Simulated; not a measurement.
# CsCl, one cell by several methods

```
Cs Cl
1.0
     0.00000    3.51000    3.51000
     3.51000    0.00000    3.51000
     3.51000    3.51000    0.00000
Cs Cl
1 1
Cartesian
  0.0000 0.0000 0.0000
  3.5100 3.5100 3.5100
```

Atoms are numbered in the order listed.

The cell is COD entry 9008620, as deposited and not checked against the literature; nothing was relaxed.

No spin–orbit coupling, which matters for the heavy atoms here.

Methods: DFT, PBE, PAW with the program's default frozen-core files, scalar-relativistic; DFT, PBE, all-electron LAPW, scalar-relativistic.

For PAW: a Γ-centred 6×6×6 k mesh, Fermi–Dirac smearing of 0.02 eV, cutoff 420 eV, no spin polarisation. LAPW targets a basis error of 0.5 meV/atom. The runs share mesh, smearing and spin set-up. Plane-wave (PAW) pressures include the program's estimate of the Pulay term.

Stress and pressure are positive in compression.

Levels count from the top of the valence band.

PAW results:

```csv
quantity,PAW
pressure (GPa),0.32
band gap (eV),4.907
highest filled level at W (eV),-0.027
lowest empty level at W (eV),6.866
highest filled level at K (eV),-0.028
lowest empty level at K (eV),6.207
highest filled level at X (eV),0.000
lowest empty level at X (eV),5.522
```

What does LAPW (all electrons) give for the same quantities?


| quantity | LAPW |
| --- | --- |
| pressure (GPa) | 0.32 |
| band gap (eV) | 4.906 |
| highest filled level at W (eV) | -0.027 |
| lowest empty level at W (eV) | 6.866 |
| highest filled level at K (eV) | -0.028 |
| lowest empty level at K (eV) | 6.207 |
| highest filled level at X (eV) | 0.000 |
| lowest empty level at X (eV) | 5.522 |

Run times: of two timed runs behind this (inputs of 2 atoms), the shorter needed 5.9 s of wall time and the longer 9.3 s, on one thread (processor not recorded). The program was a development build.
